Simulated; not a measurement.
## All-electron card of LiHPd

```xyz
3
Lattice="2.7795 0.0000 0.0000 0.0000 2.7795 0.0000 0.0000 0.0000 3.9043" Properties=species:S:1:pos:R:3 pbc="T T T"
Li    1.3897    1.3897    1.9522
H     1.3897    1.3897    0.0000
Pd    0.0000    0.0000    0.0000
```

Atom numbers follow the list: Li1, H2, Pd3.

Conventional cell: a = 2.779 Å, b = 2.779 Å, c = 3.904 Å, α = 90.00°, β = 90.00°, γ = 90.00°. Li (atom 1) is surrounded by 2 H at 1.95 Å. Around H (atom 2) lie 2 Li at 1.95 Å and 4 Pd at 1.97 Å. Pd (atom 3) is surrounded by 4 H at 1.97 Å.

Structure from Materials Project entry mp-1018133 (possibly hypothetical), not relaxed further.

Spin polarisation is left out, and whether a magnetic state lies lower isn't shown here.

Levels of theory: DFT, LDA, all-electron LAPW, scalar-relativistic; DFT, LDA, PAW with the program's default frozen-core files, scalar-relativistic.

For LAPW: a Γ-centred 15×15×11 k mesh, Fermi–Dirac smearing of 0.03 eV, basis error target 1 meV/atom, no spin polarisation. PAW takes a cutoff of 420 eV at this cell (files made with PBE, cores remade for this functional). The runs share mesh, smearing and spin set-up. Values come from LAPW unless marked.

| Property | Result |
| --- | --- |
| Pressure at this cell | -5.14 GPa |
| Volume per atom | 10.05 Å³ |

Task: Löwdin charges (with 0.30 e of the cell spilling out of the atomic basis, so their sizes and signs hang on that basis): what does the calculation give?

Result: Li1 0.23, H2 -0.38, Pd3 0.45 e.

Task: Give the computed value. Bader charges (from the PAW run).

Result: Li1 +0.83, H2 -0.17, Pd3 -0.66 e.

Task: Give the computed value. Band gap.

Result: none: bands cross the Fermi level, a metal.

Task: Give the computed value. Density of states at the Fermi level (0.2 eV bin).

Result: 0.45 states/eV per cell.

Task: Stress xx, yy, zz (compression positive): what does the calculation give?

Result: -6.46, -6.46, -2.51 GPa.

Timing: of two timed runs behind this (inputs of 3 atoms), the shorter needed 21 s of wall time and the longer 43 s, on one thread (processor not recorded). The program was a development build.
